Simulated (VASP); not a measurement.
Set up this calculation in VASP 6.6.1, as the native input.

* Task: band structure
* Functional: PBE
* Potentials or basis: VASP PAW PBE potentials, release 64 (Ba_sv, Ni, P)
* Cutoff: 500 eV
* k mesh: 7 × 7 × 7
* Occupations: fermi-dirac, width 0.05 eV
* Spin: collinear spin, ferromagnetic start
* Starting moments: [0.0, 1.0, 1.0, 0.0, 0.0] μB
* Further INCAR settings: ALGO = Normal; EDIFF = 1e-06

Crystal: BaNi2P2.

```
CELL_PARAMETERS angstrom
-1.95475 1.95475 6.04113
1.95475 -1.95475 6.04113
1.95475 1.95475 -6.04113
ATOMIC_POSITIONS crystal
Ba 0.00000 0.00000 0.00000
Ni 0.25000 0.75000 0.50000
Ni 0.75000 0.25000 0.50000
P 0.33923 0.33923 0.00000
P 0.66077 0.66077 0.00000
```

The cell is a database's computed one.

One way to write it, as run:

POSCAR

```
BaNi2P2
1.0
   -1.9547469421      1.9547469421      6.0411301560
    1.9547469421     -1.9547469421      6.0411301560
    1.9547469421      1.9547469421     -6.0411301560
Ba Ni P
1 2 2
Direct
    0.0000000000      0.0000000000      0.0000000000
    0.2500000000      0.7500000000      0.5000000000
    0.7500000000      0.2500000000      0.5000000000
    0.3392298700      0.3392298700      0.0000000000
    0.6607701300      0.6607701300      0.0000000000
```

INCAR.step1

```
  ALGO = Normal
  EDIFF = 1E-6
  ENCUT = 500
  GGA = PE
  ISIF = 2
  ISMEAR = -1
  ISPIN = 2
  LASPH = T
  LCHARG = T
  LMAXMIX = 4
  LORBIT = 11
  LREAL = F
  LWAVE = F
  MAGMOM = 0 1 1 0 0
  NELM = 150
  PREC = Accurate
  SIGMA = 0.05
```

KPOINTS.step1

```
k-points
0
Gamma
  7 7 7
```

INCAR.step2

```
  ALGO = Normal
  EDIFF = 1E-6
  ENCUT = 500
  GGA = PE
  ICHARG = 11
  ISIF = 2
  ISMEAR = 0
  ISPIN = 2
  LASPH = T
  LCHARG = F
  LMAXMIX = 4
  LORBIT = 11
  LREAL = F
  LWAVE = F
  MAGMOM = 0 1 1 0 0
  NELM = 150
  PREC = Accurate
  SIGMA = 0.05
```

KPOINTS.step2

```
path GXYSGZS1NPY1Z,XP
10
line-mode
reciprocal
 0.0000000000  0.0000000000  0.0000000000  G
-0.5000000000  0.5000000000  0.0000000000  X

-0.5000000000  0.5000000000  0.0000000000  X
-0.5000000000  0.5000000000 -0.0523497611  Y

-0.5000000000  0.5000000000 -0.0523497611  Y
-0.2761748805  0.2761748805 -0.2761748805  S

-0.2761748805  0.2761748805 -0.2761748805  S
 0.0000000000  0.0000000000  0.0000000000  G

 0.0000000000  0.0000000000  0.0000000000  G
 0.5000000000  0.5000000000 -0.5000000000  Z

 0.5000000000  0.5000000000 -0.5000000000  Z
 0.2761748805  0.7238251195 -0.7238251195  S1

 0.2761748805  0.7238251195 -0.7238251195  S1
 0.0000000000  0.5000000000 -0.5000000000  N

 0.0000000000  0.5000000000 -0.5000000000  N
-0.2500000000  0.7500000000 -0.2500000000  P

-0.2500000000  0.7500000000 -0.2500000000  P
 0.0523497611  0.9476502389 -0.5000000000  Y1

 0.0523497611  0.9476502389 -0.5000000000  Y1
 0.5000000000  0.5000000000 -0.5000000000  Z

-0.5000000000  0.5000000000  0.0000000000  X
-0.2500000000  0.7500000000 -0.2500000000  P
```

Potentials or basis: VASP PAW PBE potentials, release 64 (Ba_sv, Ni, P).

Run with:

```console
$ cat potpaw_PBE.64/Ba_sv/POTCAR potpaw_PBE.64/Ni/POTCAR potpaw_PBE.64/P/POTCAR > POTCAR
$ cp INCAR.step1 INCAR
$ cp KPOINTS.step1 KPOINTS
$ mpirun -np 1 vasp_std > vasp.out
$ cp INCAR.step2 INCAR
$ cp KPOINTS.step2 KPOINTS
$ mpirun -np 1 vasp_std > vasp.out
```

It gave:

```yaml
Band_gap_along_the_path: none (metal or under the smearing width)
Net_moment: 0.00 μB per cell
```

Caveat: the log is that of the step along the path at fixed density, whose energy, stress, charges and moments have no meaning; spin-orbit coupling is left out, which moves the levels of the heavy elements.

Run time: 11 min on 1 thread of Intel(R) Xeon(R) Platinum 8259CL CPU @ 2.50GHz (Skylake/Cascade Lake) (shared host), peak memory 0.66 GiB.
